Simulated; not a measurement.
Runs of the program on MgNi3C. It takes space group Pm-3m (No. 221, cubic). Conventional cell: a = 3.809 Å, b = 3.809 Å, c = 3.809 Å, α = 90.00°, β = 90.00°, γ = 90.00°. Ni (site symmetry 4/mmm) has 2 C at 1.90 Å as nearest neighbours. Around Mg (site symmetry m-3m) lie 12 Ni at 2.69 Å. C (site symmetry m-3m) is surrounded by 6 Ni at 1.90 Å.

```tsv
spin	fixed moment (μB)	pressure (GPa)	moment (μB)
collinear, ferromagnetic start	3.8	3.6	3.80
collinear, ferromagnetic start	6.0	19.6	6.00
collinear, program default start	0.0	-5.3	0.00
collinear, ferromagnetic start	1.5	(b)	1.50
collinear, ferromagnetic start	2.2	-2.7	2.20
collinear, ferromagnetic start	0.8	-5.1	0.80
collinear, ferromagnetic start	3.0	(a)	3.00
collinear, ferromagnetic start	4.5	(c)	4.50
```

Alike in all rows: task single point; level PBEsol; potentials or basis built-in PAW; cell as given; k mesh 6 × 6 × 6; cutoff (eV) 420; smearing fermi-dirac 0.05 eV.

Q: Fill in the values left out.

A: (a) 0.0; (b) -4.4; (c) 8.5.

Caveats: the total moment is fixed, so each spin has its own Fermi level; the PAW data sets come from PBE, with cores solved anew for the run's functional, which leaves a small shift of forces and pressure; the thresholds are loose for stress.

Run times: 8 timed runs behind this (PBEsol single point; inputs of 5 atoms) took 0.8 to 1.6 s of wall time each (median 1.3 s), on 2 threads of AMD EPYC 9R45 (Zen 5). Launch command: `dft run input.yaml --threads 2 --pin off --max-ram 5632MiB --backend cpu --events-out ev --progress --plain --runs-dir out`. The hosts were shared, and the program was a development build.
